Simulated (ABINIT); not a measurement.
## CaSi2: equation of state with WC

The system is CaSi2.

```
CELL_PARAMETERS angstrom
3.85000 0.00000 0.00000
-1.92500 3.33420 0.00000
0.00000 0.00000 5.20000
ATOMIC_POSITIONS crystal
Ca 0.00000 0.00000 0.00000
Si 0.66667 0.33333 0.60000
Si 0.33333 0.66667 0.40000
```

Measurements of this composition are mostly on another form, of space group No. 166.

| Quantity | Value |
| --- | --- |
| Program | ABINIT 10.8.3 (patched build) |
| Task | equation of state |
| Functional | WC |
| Potentials or basis | JTH PAW PBE v2.0 |
| Cutoff | 517 eV |
| k mesh | 8 × 8 × 5 |
| Occupations | fermi-dirac, width 0.05 eV |
| Spin | no spin polarisation |

```yaml
Equilibrium_volume: 21.20 Å³/atom
Bulk_modulus_at_fixed_shape_and_positions: 67 GPa
Pressure_derivative_of_the_bulk_modulus: 4.1
```

Energy against volume, from the lowest point:
```
volume (Å³/atom)  energy (meV/atom)
          20.915               0.62
          21.360               0.00
          21.805               3.19
          22.250               9.76
          22.695              19.40
          23.140              31.78
          23.585              46.63
```

Wall time 3.3 min on 1 thread of Arm Neoverse V1, on a shared host, peak memory 0.17 GiB.

Caveat: pressures at fixed basis lie under the slope of the energies; the cell was scaled at fixed shape and fractional positions, which overstates the stiffness of a crystal with free parameters, most of all of layers and chains; the PAW data sets were made with another functional, which shifts forces and pressure a little.
